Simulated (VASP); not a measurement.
## ScB2: single point with PBE

The system is ScB2.

```
Sc B
1.0
     3.14319    0.00000    0.00000
    -1.57159    2.72208    0.00000
     0.00000    0.00000    3.52216
Sc B
1 2
Direct
  0.00000 0.00000 0.00000
  0.33333 0.66667 0.50000
  0.66667 0.33333 0.50000
```

| Property | Result |
| --- | --- |
| Program | VASP 6.6.1 |
| Task | single point |
| Functional | PBE |
| Potentials or basis | VASP PAW PBE potentials, release 64 (Sc_sv, B) |
| Cutoff | 520 eV |
| k mesh | 15 × 15 × 12 |
| Occupations | gaussian, width 0.1 eV |
| Spin | no spin polarisation |
| Dipole correction | no |
| Further INCAR settings | ALGO = Fast; EDIFF = 1e-06; NBANDS = 16 |

- Pressure: 0.4 GPa
- Band gap on the k mesh: none (metal or under the smearing width)

Stress tensor (GPa, compression positive):
```
0.35 0.00 0.00
0.00 0.35 0.00
0.00 0.00 0.56
```

Levels at points of the mesh, in eV from the Fermi level:
```csv
k point,band 7,band 8,band 9,band 10,band 11,band 12
"(0.00, 0.00, 0.00)",-0.90,-0.90,-0.44,4.06,4.06,4.82
"(0.00, 0.00, 0.50)",0.45,0.45,2.00,2.00,2.41,2.41
```

It took 60 s on 1 thread of Intel(R) Xeon(R) Platinum 8488C (Sapphire Rapids) (shared host), peak memory 0.21 GiB.
